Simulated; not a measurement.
The system is Mg3Mn.

```xyz
4
Lattice="3.0951 0.0000 0.0000 0.0000 4.9005 0.0000 0.0000 0.0000 5.3015" Properties=species:S:1:pos:R:3 pbc="T T T"
Mn    0.0000    0.0000    0.8891
Mg    0.0000    2.4502    4.4653
Mg    1.5476    2.4502    1.7169
Mg    1.5476    0.0000    3.5316
```

The cell comes from a database or a generator and needn't be the stable form of this composition.

```yaml
Program: an electronic-structure code
Task: single point
Functional: PBE
Potentials_or_basis: built-in PAW
Cutoff: "420 eV (not typed: the program's choice for these potentials)"
k_mesh: 9 × 6 × 5
Occupations: fermi-dirac, width 0.05 eV
Spin: collinear spin, ferromagnetic start
Starting_moments: "[4.0, 0.0, 0.0, 0.0] μB"
```

On this cell: pressure -0.1 GPa; largest force 0.056 eV/Å; net moment 3.73 μB per cell; site moments Mn +3.82; Mg -0.01, -0.05, -0.07 μB; band gap on the k mesh none (metal or under the smearing width).

The same run follows on a disturbed copy (atoms moved at random, drawn with an rms of 0.05 Å):

```
Mn Mg
1.0
     3.09514    0.00000    0.00000
     0.00000    4.90047    0.00000
     0.00000    0.00000    5.30145
Mn Mg
1 3
Direct
  0.01417 0.01112 0.16855
  0.00522 0.49810 0.83837
  0.49081 0.49437 0.32422
  0.49037 0.99285 0.66604
```

What does the disturbed cell give?

The energy (extrapolated to zero smearing) moves by +5.1 meV/atom; pressure 0.0 GPa; largest force 0.294 eV/Å; net moment 3.73 μB per cell; site moments Mn +3.79; Mg -0.00, -0.05, -0.06 μB; band gap on the k mesh none (metal or under the smearing width).

Forces in eV/Å, atoms in the order of the input:
```
Mn  -0.155 -0.250 -0.005
Mg  -0.101 -0.014  0.119
Mg   0.132  0.152 -0.113
Mg   0.124  0.111 -0.001
```

Stress tensor (GPa, compression positive):
```
-0.21  0.07  0.18
 0.07  0.08 -0.06
 0.18 -0.06 -0.01
```

Of two timed runs behind this (PBE single point; inputs of 4 atoms), the shorter took 26 s of wall time and the longer 75 s, on 2 threads of Intel Xeon at 2.5 GHz (Skylake/Cascade Lake). Launch command: `dft run input.yaml --threads 2 --pin off --max-ram 5120MiB --backend cpu --events-out ev --progress --plain --runs-dir out`. The hosts were shared, and the program was a development build.
